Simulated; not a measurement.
**How much does the functional matter for the cell of Ba2ZnN2?**

The starting cell is an entry of the Crystallography Open Database (1995):

```
CELL_PARAMETERS angstrom
-2.07600 2.07600 6.52750
2.07600 -2.07600 6.52750
2.07600 2.07600 -6.52750
ATOMIC_POSITIONS crystal
Ba 0.34430 0.34430 0.00000
Ba 0.65570 0.65570 0.00000
Zn 0.00000 0.00000 0.00000
N 0.14110 0.14110 0.00000
N 0.85890 0.85890 0.00000
```

Atoms and cell were relaxed at zero pressure with plane-wave PAW DFT (one set of PAW datasets, made under PBE, for all functionals; 420 eV; 8×8×8 Γ-centred mesh, fermi-dirac occupations of width 0.020 eV; no spin polarisation, no spin-orbit coupling, no dispersion correction), keeping the symmetry (I4/mmm, No. 139).

Q: How do the functionals compare with each other and with the entry?

A: The relaxed conventional cells:

```json
{"functional": "LDA", "a (Å)": "4.080", "c (Å)": "12.659", "volume (Å³/atom)": "21.07", "formation energy (eV/atom)": "-0.677"}
{"functional": "PBEsol", "a (Å)": "4.124", "c (Å)": "12.793", "volume (Å³/atom)": "21.76", "formation energy (eV/atom)": "-0.531"}
{"functional": "PBE", "a (Å)": "4.199", "c (Å)": "12.954", "volume (Å³/atom)": "22.84", "formation energy (eV/atom)": "-0.450"}
{"functional": "the entry", "a (Å)": "4.152", "c (Å)": "13.055", "volume (Å³/atom)": "22.51", "formation energy (eV/atom)": "–"}
```

LDA gives the smallest volume and PBE the largest, 8.4 % more, the usual order, since LDA overbinds and PBE's gradient terms loosen the lattice. Against the entry's volume: LDA -6.4 %, PBEsol -3.3 %, PBE +1.5 %; PBE comes nearest. The formation energies span 0.23 eV an atom, lowest under LDA.

Caveats: each relaxation keeps the start's symmetry, so a distorted cell may lie lower; computed cells are at 0 K with fixed nuclei, while the entry holds thermal expansion, often some tenths of a per cent in volume and more in soft crystals; formation energies are at zero smearing against the elements' usual phases under the same functional, gases as free molecules, uncorrected.

Timing: 4 timed runs behind this (inputs of 5 atoms) needed 14 to 19 s of wall time each, on 2 threads of AMD EPYC 9R45 (Zen 5). Launch command: `dft run input.yaml --threads 2 --pin off --max-ram 5632MiB --backend cpu --events-out ev --progress --plain --runs-dir out`. The hosts were shared, and the program was a development build.
